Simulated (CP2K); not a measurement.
# AlCo in CP2K: convergence with eps scf

Input of the first run (eps scf 1.0E-3); the others differ in this setting and in those tied to it:

File alco_converge.inp:

```
&GLOBAL
  PROJECT alco_converge
  RUN_TYPE ENERGY_FORCE
  PRINT_LEVEL LOW
&END GLOBAL
&FORCE_EVAL
  METHOD QS
  STRESS_TENSOR ANALYTICAL
  &DFT
    BASIS_SET_FILE_NAME BASIS_MOLOPT_UZH
    POTENTIAL_FILE_NAME GTH_POTENTIALS
    UKS T
    MULTIPLICITY 3
    &MGRID
      CUTOFF 850
      REL_CUTOFF 60
      NGRIDS 5
    &END MGRID
    &QS
      METHOD GPW
      EPS_DEFAULT 1.0E-10
    &END QS
    &KPOINTS
      SCHEME MONKHORST-PACK 7 7 7
      GAMMA_CENTERED T
      SYMMETRY T
      SYMMETRY_BACKEND SPGLIB
    &END KPOINTS
    &SCF
      SCF_GUESS ATOMIC
      EPS_SCF 1.0E-3
      MAX_SCF 150
      ADDED_MOS 13 15
      CHOLESKY OFF
      EPS_EIGVAL 1.0E-7
      &DIAGONALIZATION ON
        ALGORITHM STANDARD
      &END DIAGONALIZATION
      &MIXING ON
        METHOD BROYDEN_MIXING
        ALPHA 0.2
        BETA 1.5
        NBUFFER 10
      &END MIXING
      &SMEAR ON
        METHOD FERMI_DIRAC
        ELECTRONIC_TEMPERATURE [K] 116.045
      &END SMEAR
    &END SCF
    &XC
      &XC_FUNCTIONAL
        &LDA_X
        &END LDA_X
        &LDA_C_PW
        &END LDA_C_PW
      &END XC_FUNCTIONAL
    &END XC
    &PRINT
      &KPOINTS ON
      &END KPOINTS
      &MULLIKEN ON
      &END MULLIKEN
      &MO ON
        ENERGIES T
        OCCUPATION_NUMBERS T
        &EACH
          QS_SCF 0
        &END EACH
        ADD_LAST NUMERIC
      &END MO
    &END PRINT
  &END DFT
  &SUBSYS
    &CELL
      A 2.8194032100 0.0000000000 0.0000000000
      B 0.0000000000 2.8194032100 0.0000000000
      C 0.0000000000 0.0000000000 2.8194032100
      PERIODIC XYZ
    &END CELL
    &COORD
      Co  1.3103289195 1.3789362772 1.3513174033
      Al  0.0720188356 0.0422854093 -0.1615095129
    &END COORD
    &KIND Co
      BASIS_SET DZVP-MOLOPT-PBE-GTH-q17
      POTENTIAL GTH-PADE-q17
      MAGNETIZATION 2.0
    &END KIND
    &KIND Al
      BASIS_SET DZVP-MOLOPT-PBE-GTH-q3
      POTENTIAL GTH-PADE-q3
    &END KIND
    &PRINT
      &ATOMIC_COORDINATES ON
      &END ATOMIC_COORDINATES
      &CELL ON
      &END CELL
    &END PRINT
  &END SUBSYS
  &PRINT
    &FORCES ON
    &END FORCES
    &STRESS_TENSOR ON
    &END STRESS_TENSOR
  &END PRINT
&END FORCE_EVAL
```

Potentials or basis: GTH_POTENTIALS Co GTH-PADE-q17, Al GTH-PADE-q3; DZVP-MOLOPT-PBE-GTH basis.

The run is started by

```sh
$ OMP_NUM_THREADS=1 cp2k.psmp -i alco_converge.inp -o alco_converge.out
```

The cell isn't the ideal one: atoms moved at random, drawn with an rms of 0.1 Å.

The cell comes from a database or a generator and needn't be the stable form of this composition.

Hardware: 1 thread of Arm Neoverse V2, on a shared host.

```tsv
eps scf	energy less the tightest run, at zero smearing (meV/atom)	absolute moment (μB)	SCF cycles	CPU time (s)	peak memory (GiB)
1.0E-3	-0.01	0.01	29	160	0.45
1.0E-4	-0.01	0.01	31	170	0.45
1.0E-5	0.00	0.00	43	230	0.45
1.0E-6	0.00	0.00	43	240	0.45
1.0E-7	0.00	0.00	48	260	0.45
1.0E-8	0.00	0.00	50	270	0.45
```

Against the tightest run, the energy stays within 1 meV/atom from 1.0E-3 on; the absolute moment stays within 0.02 μB from 1.0E-3 on. The tightest run that finished is the yardstick and may itself not be fully converged.

Caveat, for the tightest run too: the starting moments collapsed, and a magnetic state may lie lower.
